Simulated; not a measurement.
Stiffness of compounds in space group Fm-3m

Theory: DFT, r2SCAN, all-electron LAPW, scalar-relativistic.

All compounds have space group Fm-3m with 1 atom in the primitive cell. V0, B0 and B0′ come from third-order Birch–Murnaghan fits to pressures at five volumes, with shape and internal coordinates held; prototypes and MP cells needn't be known phases. No run is spin-polarised.

Spin–orbit coupling is left out, though it moves levels of the heavy atoms by tenths of an eV or more.

Ba: Ba 4a (0.000 0.000 0.000); MP-relaxed cell mp-10679; 9×9×9 mesh, smearing 0.05 eV; no spin
Ca: Ca 4a (0.000 0.000 0.000); MP-relaxed cell mp-45; 13×13×13 mesh, smearing 0.05 eV; no spin
Ag: Ag 4a (0.000 0.000 0.000); MP-relaxed cell mp-124; 14×14×14 mesh, smearing 0.05 eV; no spin
Cu: Cu 4a (0.000 0.000 0.000); MP-relaxed cell mp-30; 17×17×17 mesh, smearing 0.05 eV; no spin

```json
{"compound": "Ba", "V0 (Å³/atom)": "66.73", "B0 (GPa)": "7", "B0′": "2.9"}
{"compound": "Ca", "V0 (Å³/atom)": "?", "B0 (GPa)": "?", "B0′": "3.3"}
{"compound": "Ag", "V0 (Å³/atom)": "17.29", "B0 (GPa)": "102", "B0′": "5.6"}
{"compound": "Cu", "V0 (Å³/atom)": "11.42", "B0 (GPa)": "?", "B0′": "5.1"}
```

What belongs in the row "Cu", column "B0 (GPa)"?

163.

What belongs in the row "Ca", column "V0 (Å³/atom)"?

43.12.

Fill in "B0 (GPa)" for the row "Ca".

18.

Run times: 20 timed runs behind this needed 2.3 to 18 s of wall time each (median 5.2 s), on one thread of Intel Xeon 6975P-C (Granite Rapids), where recorded. Some hosts were shared with other jobs. The program was a development build.
